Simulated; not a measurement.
## FePt (P4/mmm)

Method: DFT PBE, scalar-relativistic, plane waves, PAW.

Plane waves to 420 eV, a k mesh through Γ of 16×16×12 on the computed 2-atom cell and Gaussian smearing (0.10 eV); collinear spin from starting moments 3.28 0.42 μB.

The structure is relaxed at this level of theory with its symmetry kept. Whether it is the stable form of this composition wasn't checked.

```cif
data_structure
_symmetry_space_group_name_H-M 'P 1'
_symmetry_Int_Tables_number 1
_cell_length_a 2.7288
_cell_length_b 2.7288
_cell_length_c 3.7665
_cell_angle_alpha 90.000
_cell_angle_beta 90.000
_cell_angle_gamma 90.000
_cell_volume 28.05
loop_
_atom_site_label
_atom_site_type_symbol
_atom_site_fract_x
_atom_site_fract_y
_atom_site_fract_z
_atom_site_occupancy
Fe1 Fe 0.00000 0.00000 0.00000 1
Pt1 Pt 0.50000 0.50000 0.50000 1
```

| Quantity | Value |
| --- | --- |
| Space group | P4/mmm (No. 123) |
| Volume per atom | 14.02 Å³ |
| Formation energy from the elements' standard states (uncorrected) | -0.229 eV/atom |
| Kohn–Sham band gap | none (metal) |
| Density of states at the Fermi level | 1.32 states/eV per cell |
| Löwdin character within 0.5 eV of the Fermi level | Fe 3d 65 %, Pt 5d 21 %, unprojected 5 % |
| Bulk modulus | 202 GPa |
| Its pressure derivative | 4.9 |
| Bader charges (e) | Fe (1 in the cell) 0.66, Pt (1 in the cell) -0.66 |
| Total moment | 3.30 μB per cell |
| Site moments (μB; atoms counted from 1 over the whole cell) | Fe (atom 1) 2.98, Pt (atom 2) 0.38 |

Spin-orbit coupling is left out, which matters for the bands of heavy elements.

Only this magnetic start was tried.

Cost: 11 of the runs behind this needed 4.2 s to 2 min of wall time each (median 54 s), on one thread of Arm Neoverse V2 (where recorded). Of these: PBE fixed-volume relaxation (7 runs), 51 to 76 s each; PBE cell relaxation, 2 min. The times give a sense of scale, and aren't a controlled comparison. Some hosts were shared with other jobs. The program was a development build.
